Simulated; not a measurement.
A crystal relaxed with r2SCAN in a PAW code has space group Fm-3m (No. 225) and a = 8.113 Å.

```
atom  site       x       y       z
  Ba    8c  0.2500  0.7500  0.7500
  Xx    4a  0.0000  0.0000  0.0000
   W    4b  0.5000  0.0000  0.0000
   O   24e  0.2620  0.0000  0.0000
```

r2SCAN gives an indirect gap of 3.33 eV, from Γ to X; the least direct gap is 3.38 eV at X. The HSE06 gap is indirect, 4.34 eV (Γ to X), below the direct gap of 4.39 eV at X. The PBE gap is indirect, 2.99 eV (Γ to X), below the direct gap of 3.03 eV at X. Meshes: r2SCAN 6×6×6, HSE06 4×4×4, PBE 6×6×6. r2SCAN's ε∞ is 4.2 in all directions.

Question: Which element is Xx?
A. Cd
B. Be
C. Zn
D. Mg

Answer: D. Xx is Mg: Ba2MgWO6 (started from an entry of an open crystallographic database). Around Ba lie 12 O at 2.87 Å; around Mg lie 6 O at 2.13 Å; around W lie 6 O at 1.93 Å; around O lie 1 W at 1.93 Å and 1 Mg at 2.13 Å and 4 Ba at 2.87 Å.

The values are computed, spin-unpolarised, and not measurements.

No spin-orbit coupling is included; it can move band edges with weight on the heavy atoms by tenths of an eV.

The meshes of the hybrids are coarse, so their gaps aren't converged to the digits shown.

For a response run the program warns that the ground state's bands aren't all converged, so ε∞ carries an extra error.

Time and hardware: 7 timed runs behind this (inputs of 10 atoms) needed 5.9 to 79 s of wall time each (median 20 s), on 2 threads of AMD EPYC 7R13 (Zen 3), plus one NVIDIA H100 GPU for 3 of the runs. The hosts were shared with other jobs. The program was a development build.
